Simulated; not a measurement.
# Straining YTl

These are results of DFT r2SCAN, scalar-relativistic, plane waves, PAW, not measurements. Settings: 500 eV cutoff, 14×14×14 k-mesh, Gaussian smearing of 0.10 eV, no spin polarisation.

Reference structure (relaxed):

```xyz
2
Lattice="3.7819 0.0000 0.0000 0.0000 3.7819 0.0000 0.0000 0.0000 3.7819" Properties=species:S:1:pos:R:3 pbc="T T T"
Y     1.8910    1.8910    1.8910
Tl    0.0000    0.0000    0.0000
```

Deformation: all cell vectors scaled alike, the atoms relaxed, all within the symmetry that the strain leaves. Energies are extrapolated to zero smearing. Stress is positive in compression, on the Cartesian axes of the cell above.

Spin–orbit coupling is left out, which can shift energies with elements as heavy as these.

```
strain (%)  ΔE (meV/atom) a (Å) b (Å) c (Å)  σxx (GPa)  σyy (GPa)  σzz (GPa)
      -6.0          201.9  3.555  3.555  3.555      16.99      16.99      16.99
      -4.0           82.2  3.631  3.631  3.631       9.64       9.64       9.64
      -2.0           18.5  3.706  3.706  3.706       4.08       4.08       4.08
      +0.0            0.0  3.782  3.782  3.782      -0.05      -0.05      -0.05
      +2.0           17.2  3.858  3.858  3.858      -3.13      -3.13      -3.13
      +4.0           64.0  3.933  3.933  3.933      -5.45      -5.45      -5.45
      +6.0          135.1  4.009  4.009  4.009      -7.15      -7.15      -7.15
```

Cost: 7 of the runs behind this (r2SCAN single point; inputs of 2 atoms) took 5.3 to 24 s of wall time each (median 17 s), on one thread of AMD EPYC 9R45 (Zen 5) or Arm Neoverse V1. Launch command: `dft run input.yaml --threads 1 --pin off --max-ram 2560MiB --backend cpu --events-out ev --progress --plain --runs-dir out`. The hosts were shared with other jobs. The program was a development build.
